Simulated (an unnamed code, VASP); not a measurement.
## One calculation of InAs, two programs

```
CELL_PARAMETERS angstrom
0.00000 3.05423 3.05423
3.05423 0.00000 3.05423
3.05423 3.05423 0.00000
ATOMIC_POSITIONS crystal
In 0.00000 0.00000 0.00000
As 0.25000 0.25000 0.25000
```

Alike in both runs: functional r2SCAN; k mesh 10 × 10 × 10; occupations gaussian, width 0.01 eV; no spin polarisation.

The unnamed code relaxed the structure, and its values are those at the end. VASP's run is a single point on that final structure, the one shown.

|  | VASP | unnamed code |
| --- | --- | --- |
| version | VASP 6.6.1 | unnamed code |
| potentials or method | VASP PAW PBE potentials, release 64 (In_d, As) | scalar-relativistic, plane waves, PAW |
| plane-wave cutoff (eV) | 520 | 500 |
| valence electrons in the cell | 18 | 28 |

|  | VASP | unnamed code | unnamed code less VASP |
| --- | --- | --- | --- |
| gap on the k mesh at the Fermi level (eV) | 0.08 | 0.08 | +0.002 |
| least direct gap on the mesh (eV) | 0.08 | 0.08 | +0.002 |
| pressure (GPa) | 0.0 | 0.0 | 0.00 |

The two sets of potentials don't hold the same shells in valence.

Caveats: the PAW data sets were made with another functional, which shifts forces and pressure a little (VASP); spin-orbit coupling is left out, which moves the levels of the heavy elements. r2SCAN opens gaps a little over a GGA but as a rule still falls short of measured ones.

How long it took:

|  | unnamed code | VASP |
| --- | --- | --- |
| wall time | 41 s | not given |
| run on | 1 thread | 1 core |
| processor | Intel Xeon 6975P-C (Granite Rapids) | AMD EPYC 9R45 (Zen 5) |
| launch command | `dft run input.yaml --threads 1 --pin off --max-ram 2560MiB --backend cpu --events-out ev --progress --plain --runs-dir out` | `mpirun -np 1 vasp_std > vasp.out` |

Each run was timed once on a shared host, so it is rough. The unnamed code's time covers its whole relaxation, of 5 steps. The unnamed code was a development build. These times show the scale of the cost.
